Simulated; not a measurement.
## Elastic constants of LaAs (Fm-3m), step by step

```yaml
crystal:
  lattice:
    - [0.00000, 3.10058, 3.10058]
    - [3.10058, 0.00000, 3.10058]
    - [3.10058, 3.10058, 0.00000]
  atoms:
    - { symbol: La, position: [0.50000, 0.50000, 0.50000] }
    - { symbol: As, position: [0.00000, 0.00000, 0.00000] }
```

Conventional cell: a = 6.201 Å, b = 6.201 Å, c = 6.201 Å, α = 90.00°, β = 90.00°, γ = 90.00°. La (atom 1) is surrounded by 6 As at 3.10 Å. As (atom 2) has 6 La at 3.10 Å as nearest neighbours.

Level of theory, where no other is named: r²SCAN, all-electron LAPW, scalar-relativistic. k mesh 12×12×12, strains of ±0.003, Fermi-Dirac smearing of 0.080 eV, basis error target 1 meV/atom. The cell was relaxed by PAW under this functional.

The cell is cubic and carries a residual pressure of 0.00 GPa at this level. Each strain component that symmetry leaves independent is applied at ±0.003, the ions relax wherever a strain frees them, and the stress (tension positive, GPa) is read. Shears are engineering strains, γ = 2ε.

```csv
strain,size,σxx,σyy,σzz,σyz,σxz,σxy
xx,-0.003,-0.4837,-0.0805,-0.0805,0.0000,0.0000,0.0000
xx,+0.003,0.4596,0.0732,0.0732,0.0000,0.0000,0.0000
yz,-0.003,-0.0031,-0.0034,-0.0034,-0.0987,0.0000,0.0000
yz,+0.003,-0.0031,-0.0034,-0.0034,0.0987,0.0000,0.0000
```

A central difference gives one constant, for example C11 ≈ (0.4596 − (-0.4837))/(0.006) = 157.2 GPa; the program then imposes the crystal's symmetry on the whole matrix.

(1) What are the independent elastic constants?

(2) Do they meet the Born conditions?

(3) What moduli does a random aggregate of grains have?

(4) With the density of 5.956 g/cm³, how fast does sound travel, and what Debye temperature follows?

(5) How far do the constants move if PAW replaces LAPW in the same cell?

(6) How do the constants change if the ions are clamped to the homogeneous strain?

(7) What happens at 20 GPa (cell relaxed there)?

Answers

(1) C11 = 157.2, C12 = 25.6, C44 = 32.9 GPa.

(2) C11 − C12 = 131.6, C11 + 2C12 = 208.5 and C44 = 32.9 GPa must all be positive, so the crystal is elastically stable; that says nothing yet of its phonons.

(3) B = (C11 + 2C12)/3 = 69.5 GPa. G_V = (C11 − C12 + 3C44)/5 = 46.1 and G_R = 5(C11 − C12)C44/(4C44 + 3(C11 − C12)) = 41.1, so G_H = 43.6 GPa. Then E = 9BG/(3B + G) = 108.2 GPa, ν = (3B − 2G)/(6B + 2G) = 0.241 and B/G = 1.59, on the brittle side of Pugh's 1.75 (a rule of thumb, made for metals; it doesn't predict ductility here).

(4) 

```json
{"direction": "[100]", "slow (m/s)": "2351", "middle (m/s)": "2351", "fast (m/s)": "5138"}
{"direction": "[110]", "slow (m/s)": "2351", "middle (m/s)": "3324", "fast (m/s)": "4569"}
{"direction": "[111]", "slow (m/s)": "3034", "middle (m/s)": "3034", "fast (m/s)": "4363"}
```

The mean of v⁻³ over directions and branches gives v_m = 2965 m/s and θ_D = (ħ/k_B) v_m (6π²n)^(1/3) = 285 K, n being atoms per volume. Young's modulus spans 85 to 150 GPa over directions, and the universal anisotropy index is 0.60.

(5) 

```json
{"constant": "C11", "LAPW (GPa)": "157.2", "PAW (GPa)": "156.9", "difference": "-0.3"}
{"constant": "C12", "LAPW (GPa)": "25.6", "PAW (GPa)": "25.7", "difference": "0.1"}
{"constant": "C44", "LAPW (GPa)": "32.9", "PAW (GPa)": "32.9", "difference": "0.0"}
```

(6) None moves by more than 0.3 GPa: by symmetry a homogeneous strain puts no force on these sites.

(7) The volume falls to 0.8222 of its value, and C11 = 333.7, C12 = 44.0, C44 = 24.2 GPa (slopes of the stress), in this structure whether or not another phase takes over.

Keep in mind: the gap is closed or tiny at this level, so small that the run used smearing; responses move with mesh and smearing; the frozen-core PAW files of the compared runs were fitted under PBE, their cores solved anew for this functional; responses of metals move with mesh and smearing.

Timing: 4 timed runs behind this (r2SCAN elastic-constant; inputs of 2 atoms) took 2.5 to 4.9 min of wall time each, on one thread of Arm Neoverse V2. Launch command: `dft run input.yaml --threads 1 --pin off --max-ram 2560MiB --backend cpu --events-out ev --progress --plain --runs-dir out`. The hosts were shared, and the program was a development build.
